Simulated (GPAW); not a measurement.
# BiO in GPAW: the effect of strain biaxial xy

BiO:

```
CELL_PARAMETERS angstrom
1.91990 1.10846 3.12233
-1.91990 1.10846 3.12233
0.00000 -2.21691 3.12233
ATOMIC_POSITIONS crystal
Bi 0.00727 0.00727 0.00727
O 0.26773 0.26773 0.26773
```

The cell comes from a database or a generator and needn't be the stable form of this composition.

Alike in all runs:

```yaml
Program: GPAW 26.7.0
Task: single point
Functional: PBEsol
Potentials_or_basis: PAW data sets generated in the run's folder for this functional
Cutoff: 800 eV
Basis: pw
k_mesh: 7 × 7 × 7
Occupations: fermi-dirac, width 0.05 eV
Spin: no spin polarisation
Maxiter: 150
```

```tsv
strain biaxial xy	pressure (GPa)	largest force (eV/Å)
-0.04	4.4	0.13
-0.02	0.2	0.04
-0.01	-1.6	0.02
0	-3.2	0.01
0.01	-4.6	0.01
0.02	-5.9	0.02
0.04	?	?
```

Q: What does the run with strain biaxial xy 0.04 give?

A: Pressure -8.0 GPa; largest force 0.07 eV/Å.

Worked out: A parabola through the other rows of the pressure, of slope -77.1 GPa per unit of strain biaxial xy there, extrapolates to -7.8 GPa, against the run's -8.0. A parabola through the other rows of the largest force, of slope 4.4 eV/Å per unit of strain biaxial xy there, extrapolates to 0.08 eV/Å, against the run's 0.07.

Caveats: the density grid can change from cell to cell, which puts small steps into energies and stress; an odd number of electrons without spin polarisation forces a metal; a magnetic or distorted state may lie lower.

Run times: 7 timed runs behind this (PBEsol single point; inputs of 2 atoms) took 29 to 41 s of wall time each (median 39 s), on one thread of Arm Neoverse V2. The hosts were shared with other jobs.
